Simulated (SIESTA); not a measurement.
Bi2SO2:

```xyz
10
Lattice="3.8773 0.0000 0.0000 0.0000 11.9637 0.0000 0.0000 0.0000 3.8426" Properties=species:S:1:pos:R:3 pbc="T T T"
Bi    0.3128    4.2605    0.0000
Bi    3.5645    7.7032    0.0000
Bi    2.2514    1.7213    1.9213
Bi    1.6259   10.2424    1.9213
S     1.9386    5.9818    1.9213
S     0.0000    0.0000    0.0000
O     0.2288    2.9803    1.9213
O     3.6485    8.9834    1.9213
O     2.1674    3.0016    0.0000
O     1.7099    8.9621    0.0000
```

The cell comes from a database or a generator and needn't be the stable form of this composition.

Base run:

- Program: SIESTA 5.4.2
- Functional: LDA
- Potentials or basis: PseudoDojo 0.4 standard (LDA files)
- Basis: DZP (energy shift 0.003 Ry; two zetas on semicore shells)
- Grid cutoff: 800 Ry
- Energy shift: 0.003 Ry
- k mesh: 7 × 3 × 7
- Occupations: fermi-dirac, width 0.05 eV
- Spin: no spin polarisation

Its results: band gap on the k mesh 0.72 eV, indirect (least direct gap 1.03 eV); pressure -0.6 GPa; largest force 0.513 eV/Å.

Task: The run is repeated on the same cell with these changes: functional from LDA to PBEsol; potentials or basis from PseudoDojo 0.4 standard (LDA files) to PseudoDojo 0.4 standard (PBEsol files). What comes out?

Result: Band gap on the k mesh 0.72 eV, indirect (least direct gap 1.06 eV); pressure 2.3 GPa; largest force 0.789 eV/Å.

Caveats: spin-orbit coupling is left out, which as a rule narrows the gap of such compounds by several tenths of an eV; the basis of atomic orbitals isn't converged, which shifts pressures, moduli and gaps.

Wall time of the runs with 10 atoms in the input: LDA band structure, 3.3 min; PBEsol band structure, 3.3 min. They ran on one thread of Arm Neoverse V2. Launch command: `siesta Bi2SO2.fdf > Bi2SO2.out 2>&1`. This isn't a like-for-like benchmark. The hosts were shared, so the times are rough.
